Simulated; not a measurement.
Crystal: NiI2.

```
I Ni
1.0
     1.94600    1.12352    6.54467
    -1.94600    1.12352    6.54467
     0.00000   -2.24705    6.54467
I Ni
2 1
Direct
  0.75000 0.75000 0.75000
  0.25000 0.25000 0.25000
  0.00000 0.00000 0.00000
```

Base run:

```yaml
Program: an electronic-structure code
Functional: PBEsol
Potentials_or_basis: all-electron LAPW, scalar-relativistic
Cutoff: 224 eV
Density_cutoff: 895 eV
Basis_error_allowed: 0.002 eV/atom
k_mesh: 8 × 8 × 8
Occupations: fermi-dirac, width 0.05 eV
Spin: collinear spin, ferromagnetic start
Starting_moments: "[0.0, 0.0, 1.0] μB"
Hubbard_terms: Ni d U = 6 eV
```

Its results: band gap on the k mesh 0.90 eV, indirect (least direct gap 1.26 eV); pressure -1.2 GPa; net moment 2.00 μB per cell; site moments I +0.18; Ni +1.51 μB; largest force 0.691 eV/Å.

Task: The run is repeated on the same cell with these changes: hubbard terms from Ni d U = 6 eV to Ni d U = 8 eV. What comes out?

Result: Band gap on the k mesh 1.35 eV, indirect (least direct gap 1.69 eV); pressure -0.3 GPa; net moment 2.00 μB per cell; site moments I +0.14; Ni +1.62 μB; largest force 0.550 eV/Å.

Caveats: the magnetic state may not be the lowest; U is the effective U less J, on atomic orbitals that reach past the spheres; spin-orbit coupling is left out, which moves the levels of the heavy elements.

A k mesh can miss the band edges.

Not every run made on this cell is shown here.

Timing: two timed runs behind this (inputs of 3 atoms) needed 1.7 min of wall time each, on 4 threads of Arm Neoverse V1. Launch command: `dft run input.yaml --threads 4 --pin off --max-ram 12288MiB --backend cpu --events-out ev --progress --plain --runs-dir out`. The hosts were shared with other jobs. The program was a development build.
